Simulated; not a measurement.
**BiTeBr: the effect of functional**

The system is BiTeBr.

```
Bi Te Br
1.0
     4.33817    0.00000    0.00000
    -2.16908    3.75696    0.00000
     0.00000    0.00000    6.85286
Bi Te Br
1 1 1
Direct
  0.00000 0.00000 0.00615
  0.33333 0.66667 0.26093
  0.66667 0.33333 0.73292
```

The cell is a database's computed one.

The cell isn't the ideal one: volume scaled by 1.02.

Alike in all runs:

```yaml
Program: an electronic-structure code
Task: single point
Potentials_or_basis: all-electron LAPW, scalar-relativistic
Cutoff: 190 eV (chosen from the basis error)
Basis_error_allowed: 0.002 eV/atom
k_mesh: 7 × 7 × 4
Occupations: fermi-dirac, width 0.05 eV
Spin: no spin polarisation
```

**Question.** One run gave: gap on the mesh 1.15 eV; pressure -2.9 GPa; largest force 0.34 eV/Å. Which functional did it use?
A. r2SCAN
B. PBEsol
C. LDA

**Answer.** C.

```csv
functional,gap on the mesh (eV),pressure (GPa),largest force (eV/Å)
LDA,1.15,-2.9,0.34
PBEsol,1.21,-1.8,0.24
r2SCAN,1.57,-0.7,0.20
```

Caveats: spin-orbit coupling is left out, which as a rule narrows the gap of such compounds by several tenths of an eV; an odd mesh through Γ misses points on the zone boundary, where band edges often lie; this functional lacks dispersion, which binds the layers, so the pressure and a relaxed spacing across them are unreliable (some runs).

Wall time of the runs with 3 atoms in the input: LDA single point, 21 s; PBEsol single point, 21 s; r2SCAN single point, 27 s. They ran on 2 threads of Arm Neoverse V2. Launch command: `dft run input.yaml --threads 2 --pin off --max-ram 6144MiB --backend cpu --events-out ev --progress --plain --runs-dir out`. This isn't a like-for-like benchmark. The hosts were shared with other jobs. The program was a development build.
